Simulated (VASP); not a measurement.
# SnP: equation of state with PBE

Crystal: SnP.

```
Sn P
1.0
    -1.92034    1.92034    3.03504
     1.92034   -1.92034    3.03504
     1.92034    1.92034   -3.03504
Sn P
1 1
Direct
  0.00061 0.00061 0.00000
  0.57139 0.57139 0.00000
```

The cell comes from a database or a generator and needn't be the stable form of this composition.

```yaml
Program: VASP 6.6.1
Task: equation of state
Functional: PBE
Potentials_or_basis: VASP PAW PBE potentials, release 64 (Sn_d, P)
Cutoff: 520 eV
k_mesh: 10 × 10 × 10
Occupations: fermi-dirac, width 0.05 eV
Spin: no spin polarisation
```

```
Equilibrium volume                        : 22.84 Å³/atom
Bulk modulus at fixed shape and positions : 69 GPa
Pressure derivative of the bulk modulus   : 4.9
```

Energy against volume, from the lowest point:
```
volume (Å³/atom)  energy (meV/atom)
          21.042              35.67
          21.489              19.32
          21.937               8.30
          22.385               2.03
          22.832               0.00
          23.280               1.74
          23.728               6.85
```

All runs of the series together: 6.5 min on 1 thread of Intel(R) Xeon(R) Platinum 8559C (Emerald Rapids) (shared host).

Caveat: the cell was scaled at fixed shape and fractional positions, which overstates the stiffness of a crystal with free parameters, most of all of layers and chains.
